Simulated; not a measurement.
The system is BeNi.

```
Ni Be
1.0
     2.58700    0.00000    0.00000
     0.00000    2.58700    0.00000
     0.00000    0.00000    2.58700
Ni Be
1 1
Direct
  0.50000 0.50000 0.50000
  0.00000 0.00000 0.00000
```

The cell comes from a database or a generator and needn't be the stable form of this composition.

Base run:

| Quantity | Value |
| --- | --- |
| Program | unnamed code |
| Functional | PBEsol |
| Potentials or basis | built-in PAW |
| Cutoff | 420 eV (not typed: the program's choice for these potentials) |
| k mesh | 9 × 9 × 9 |
| Occupations | fermi-dirac, width 0.05 eV |
| Spin | collinear spin, ferromagnetic start |
| Starting moments | [0.8, 0.0] μB |
| Fixed moment | 0.8 μB |

Its results: pressure 3.8 GPa; site moments Ni +0.64; Be +0.06 μB.

Problem. After a change of settings the same cell gave: pressure -0.4 GPa; site moments Ni +0.17; Be +0.01 μB. Which change was it?
A. fixed moment from 0.8 μB to 1 μB; moments at the start from [0.8, 0.0] to [1.0, 0.0]
B. fixed moment from 0.8 μB to 1.2 μB; moments at the start from [0.8, 0.0] to [1.2, 0.0]
C. fixed moment from 0.8 μB to 0.2 μB; moments at the start from [0.8, 0.0] to [0.2, 0.0]
D. fixed moment from 0.8 μB to 2 μB; moments at the start from [0.8, 0.0] to [2.0, 0.0]

Solution. C.

Caveats: the total moment is fixed, so each spin has its own Fermi level; the PAW data sets come from PBE, with cores solved anew for the run's functional, which leaves a small shift of forces and pressure; the thresholds are loose for stress.

Run times: 7 timed runs behind this (PBEsol single point; inputs of 2 atoms) took 0.82 to 1.2 s of wall time each (median 0.91 s), on 2 threads of Arm Neoverse V2. Launch command: `dft run input.yaml --threads 2 --pin off --max-ram 5632MiB --backend cpu --events-out ev --progress --plain --runs-dir out`. The hosts were shared with other jobs. The program was a development build.
